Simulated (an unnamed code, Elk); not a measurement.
**Do Elk and the unnamed code agree on LuP (Fm-3m)?**

```yaml
crystal:
  lattice:
    - [0.00000, 2.76186, 2.76186]
    - [2.76186, 0.00000, 2.76186]
    - [2.76186, 2.76186, 0.00000]
  atoms:
    - { symbol: Lu, position: [0.00000, 0.00000, 0.00000] }
    - { symbol: P, position: [0.50000, 0.50000, 0.50000] }
```

Cell and positions are as listed in the database, not relaxed. Both programs use PBEsol, scalar-relativistic bands, a 8×8×8 mesh for the density and a 16×16×16 mesh for the levels. Elk 11.2.3 with local patches: APW+lo, RKmax 7.5, extra and conduction local orbitals on the fine mesh. The unnamed code: LAPW with a basis error target of 1 meV/atom.

Problem. How do the interband spectra along x compare, as means of ε₂ over windows of 3 eV (independent particles; Gaussian lines of σ = 0.15 eV in the unnamed code, Lorentzian lines of half width 0.19 eV in Elk)?

Solution. 

| window (eV) | Elk | unnamed code | unnamed code/Elk |
| --- | --- | --- | --- |
| 3 to 6 | 10.13 | 10.73 | 1.06 |
| 6 to 9 | 5.68 | 5.76 | 1.01 |
| 9 to 12 | 1.76 | 1.63 | 0.92 |
| 12 to 15 | 1.04 | 1.02 | 0.98 |
| 15 to 18 | 0.33 | 0.27 | 0.83 |
| 18 to 21 | 0.15 | 0.13 | 0.84 |
| 21 to 24 | 0.10 | 0.08 | – |

Lorentzian tails move some weight between windows, most of all next to a gap or a strong peak.

Known limits: these sums move with the mesh, by several per cent and more for small sheets; Fermi surface not resolved by the mesh.

Wall times with 2 atoms in the input: PBEsol band structure in the unnamed code, 69 s, on one thread of Intel Xeon Platinum 8488C (Sapphire Rapids). The times give a sense of scale. The hosts were shared, so the times are rough. The unnamed code was a development build.
